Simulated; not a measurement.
**HgS: band structure with r2SCANh**

Crystal: HgS.

```
Hg S
1.0
     0.00000    2.92585    2.92585
     2.92585    0.00000    2.92585
     2.92585    2.92585    0.00000
Hg S
1 1
Direct
  0.00000 0.00000 0.00000
  0.75000 0.75000 0.75000
```

Measurements of this composition are mostly on another form, of space group No. 152.

```yaml
Program: an electronic-structure code
Task: band structure
Functional: r2SCANh
Potentials_or_basis: built-in PAW
Cutoff: "500 eV (not typed: the program's choice for these potentials)"
k_mesh: 5 × 5 × 5
Occupations: fermi-dirac, width 0.05 eV
Spin: no spin polarisation
Path: "[[\"G\", \"X\", \"W\", \"K\", \"G\", \"L\", \"U\", \"W\", \"L\", \"K\"], [\"U\", \"X\"]]"
Points_for_each_segment_of_the_path: 4
```

```json
{
  "Pressure": "2.0 GPa",
  "Band gap on the k mesh": "0.36 eV, direct",
  "Band gap along the path": "0.36 eV, direct"
}
```

Levels at the corners of the path, in eV from the valence-band top:
```
point  band 9  band 10  band 11  band 12  band 13  band 14  band 15  band 16  band 17  band 18
    Γ   -6.83    -6.83     0.00     0.00     0.00     0.36     7.06     7.06     7.06    10.98
    X   -6.67    -6.36    -5.17    -2.50    -2.50     4.13     4.24     9.59    11.67    11.67
    W   -6.90    -6.01    -5.45    -3.00    -2.53     4.86     6.19     7.89     8.79    12.09
    K   -6.75    -6.13    -5.41    -3.09    -2.03     4.27     5.64     9.12     9.72    10.43
    Γ   -6.83    -6.83     0.00     0.00     0.00     0.36     7.06     7.06     7.06    10.98
    L   -6.76    -6.40    -5.83    -1.05    -1.05     2.48     7.80     7.80     7.98    11.15
    U   -6.75    -6.13    -5.41    -3.09    -2.03     4.27     5.64     9.12     9.72    10.43
    W   -6.90    -6.01    -5.45    -3.00    -2.53     4.86     6.19     7.89     8.79    12.09
    L   -6.76    -6.40    -5.83    -1.05    -1.05     2.48     7.80     7.80     7.98    11.15
    K   -6.75    -6.13    -5.41    -3.09    -2.03     4.27     5.64     9.12     9.72    10.43
    U   -6.75    -6.13    -5.41    -3.09    -2.03     4.27     5.64     9.12     9.72    10.43
    X   -6.67    -6.36    -5.17    -2.50    -2.50     4.13     4.24     9.59    11.67    11.67
```

Wall time 2.8 min on 2 threads of Arm Neoverse V1, on a shared host, peak memory 1.2 GiB.

Caveat: spin-orbit coupling is left out, which moves the levels of the heavy elements; the PAW data sets come from PBE, with cores solved anew for the run's functional, which leaves a small shift of forces and pressure; the thresholds are loose for stress.
